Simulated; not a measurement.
## NbP (I4_1md) under several functionals

**Measured values to compare with.**

From “Conductance spectra of (Nb, Pb, In)/NbP -- superconductor/Weyl semimetal junctions”, 2019, arxiv:1908.07359, for a bulk crystal of NbP: lattice constant a 3.33544 ± 0.00006 Å; lattice constant c 11.3782 ± 0.0003 Å.

Plane-wave DFT with scalar-relativistic PAW potentials. The same structure was relaxed (cell and atoms, symmetry kept) in separate runs at each level. Whether it is the stable form of this composition wasn't checked. No spin polarisation.

Task: How do the levels LDA, PBE, PBEsol, r2SCAN compare?

Result:
| level | cutoff (eV) | k mesh | V (Å³/atom) | a (Å) | c (Å) | B0 (GPa) |
| --- | --- | --- | --- | --- | --- | --- |
| LDA | 420 | 18×18×18 | 15.319 | 3.304 | 11.229 | – |
| PBEsol | 420 | 18×18×18 | 15.558 | 3.320 | 11.290 | 200 |
| r2SCAN | 500 | 18×18×18 | 15.964 | 3.340 | 11.449 | – |
| PBE | 420 | 18×18×18 | 16.003 | 3.347 | 11.428 | 186 |

The usual order of volumes, LDA < PBEsol < PBE, holds here (15.319, 15.558, 16.003 Å³/atom). As a rule LDA overbinds; PBEsol, built on the gradient expansion of slowly varying densities, lies between LDA and PBE; PBE's stronger gradient term for exchange weakens bonds. r2SCAN lies 0.2 % under PBE in volume. B0 goes from 200.3 to 186.2 GPa as the volume grows by 2.9 %; on one curve with B' = 4.1 the volume alone, B ∝ V^(−B'), would give 178.2 GPa, and the rest of the difference is the functional's own stiffness.

For PBE: Against the measured lattice constant a of NbP, 3.33544 Å (“Conductance spectra of (Nb, Pb, In)/NbP -- superconductor/Weyl semimetal junctions”, 2019, arxiv:1908.07359), the calculated 3.347 Å is off by +0.3 %. 2 values of this kind are on record (3.335 to 3.33544 Å); this one was drawn at random among those near their median, those with a stated uncertainty first. Measured lattice constant c of NbP: 11.3782 Å (“Conductance spectra of (Nb, Pb, In)/NbP -- superconductor/Weyl semimetal junctions”, 2019, arxiv:1908.07359). This calculation gives 11.428 Å (+0.4 %). 2 values of this kind are on record (11.3782 to 11.379 Å); this one was drawn at random among those near their median, those with a stated uncertainty first. The calculations are for 0 K without zero-point motion, and in metals axial ratios are sensitive to mesh and smearing.

Wall-clock times with 4 atoms in the input, where recorded: PBE fixed-volume relaxation (4 runs), 76 to 99 s each; PBEsol fixed-volume relaxation (7 runs), 1.8 to 2.6 min each; PBE cell relaxation, 5 min; PBEsol cell relaxation, 6.3 min; LDA cell relaxation, 10 min. They ran on one thread of various AMD EPYC and Intel Xeon processors. Launch command: `dft run input.yaml --threads 1 --pin off --max-ram 2560MiB --backend cpu --events-out ev --progress --plain --runs-dir out`. The times give a sense of scale, and aren't a controlled comparison. The hosts were shared with other jobs. The program was a development build.
